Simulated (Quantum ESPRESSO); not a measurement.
## ErSe under changes of volume

One of the cells (22.387 Å³/atom); the others are scaled copies at fixed shape and fractional positions:

```
Er Se
1.0
     0.00000    2.81838    2.81838
     2.81838    0.00000    2.81838
     2.81838    2.81838    0.00000
Er Se
1 1
Direct
  0.00000 0.00000 0.00000
  0.50000 0.50000 0.50000
```

The cell comes from a database or a generator and needn't be the stable form of this composition.

```yaml
Program: Quantum ESPRESSO 7.5
Functional: PBE
Potentials_or_basis: SSSP 1.3 efficiency PBE
Cutoff: 748 eV
Density_cutoff: 5987 eV
k_mesh: 8 × 8 × 8
Occupations: fermi-dirac, width 0.05 eV
Spin: collinear spin, ferromagnetic start
Starting_moments: "[3.0, 0.0] μB"
```

```tsv
volume (Å³/atom)	energy over the lowest point (meV/atom)	pressure (GPa)	moment (μB per cell)
21.473	?	?	?
21.930	0.00	8.9	2.29
22.387	145.96	6.7	2.24
22.844	129.55	5.1	2.23
23.301	117.60	3.6	2.23
```

Q: What does the run at 21.473 Å³/atom give?

A: Energy over the lowest point 28.09 meV/atom; pressure 11.1 GPa; moment 2.30 μB per cell.

The energies don't lie on one smooth curve, so no fit is given. The run at 21.930 Å³/atom lies farthest off, from a change of basis, grid or state.

Energies are extrapolated to zero smearing.

Caveats: the magnetic or orbital state may not be the lowest; without U or exact exchange the f levels are misplaced, which can close gaps and shift moments and volumes.

Time and hardware: 5 timed runs behind this (PBE single point; inputs of 2 atoms) took 2.7 to 5.1 min of wall time each (median 3.2 min), on one thread of Arm Neoverse V1. Launch command: `OMP_NUM_THREADS=1 pw.x -in pw.in > pw.out`. The hosts were shared, so the times are rough.
